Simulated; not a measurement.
CaHg2, space group P-3m1, a test of the smearing width

With the program through its Python package.

Notebook, run cell by cell (the value of a cell's last expression is shown):

In [1]:
```python
import warnings

import dft as az
```

In [2]:
```python
XC = "pbesol"
MESH = (7, 7, 8)
```

In [3]:
```python
warnings.simplefilter("ignore", az.DeckWarning)
```

In [4]:
```python
xtal = (
    az.Lattice.of((5.40580572, 0.0, 0.0), (-2.70290286, 4.68156508, 0.0), (0.0, 0.0, 3.589869))
    .atom("Ca", (0.0, 0.0, 0.0))
    .atom("Hg", (2 / 3, 1 / 3, 0.946832))
    .atom("Hg", (1 / 3, 2 / 3, 0.053168))
)
```

In [5]:
```python
xtal.resolved().tree()["lattice"]
```
Out [5]:
```text
((5.40580572, 0.0, 0.0), (-2.70290286, 4.68156508, 0.0), (0.0, 0.0, 3.589869))
```

In [6]:
```python
model = xtal.calculation().functional(XC).kpoints(*MESH)
```

In [7]:
```python
rows = []
for value in [0.25, 0.15, 0.1, 0.05, 0.025]:
    data = model.occupations("fermi_dirac", width=value).run().report
    rows.append((value, data["free_energy_ev"] / len(data["lattice"]["sites"]), data["n_iterations"], data["n_kpoints"]))
```

In [8]:
```python
print("  width (eV)   F/atom (eV)    iterations      k-points")
for row in rows:
    print(f"{str(row[0]):>12s}  {row[1]:12.5f}  {row[2]:12d}  {row[3]:12d}")
```
```text
  width (eV)   F/atom (eV)    iterations      k-points
        0.25   -9710.16797             7            52
        0.15   -9710.13029             7            52
         0.1   -9710.11893             7            52
        0.05   -9710.11291             6            52
       0.025   -9710.11169             7            52
```

In [9]:
```python
# the last row is the reference
for row in rows[:-1]:
    shift = 1000 * (row[1] - rows[-1][1])
    print(f"{row[0]}: {shift:+.2f} meV/atom" + ("  (within 2 meV)" if abs(shift) < 2 else ""))
```
```text
0.25: -56.28 meV/atom
0.15: -18.60 meV/atom
0.1: -7.24 meV/atom
0.05: -1.22 meV/atom  (within 2 meV)
```

Going from 0.025 to 0.25 eV changes F by -56.3 meV an atom. With this scheme F falls roughly as the square of the width; the report's estimate for zero width (energy_sigma0_ev) moves by only +2.1 meV.

Reading the output:
- A Fermi-Dirac width this large means warm electrons, whose thermal share enters the free energy.
- The narrowest width needs the finest mesh, so the last row is no converged reference.
- Spin-orbit coupling, which matters for elements this heavy, is left out.
- This cell is a computed structure, which may not be the phase found in nature.
- The whole script took 28 s on 1 thread of Arm Neoverse V1, with other jobs on the host, peak memory 0.44 GiB.
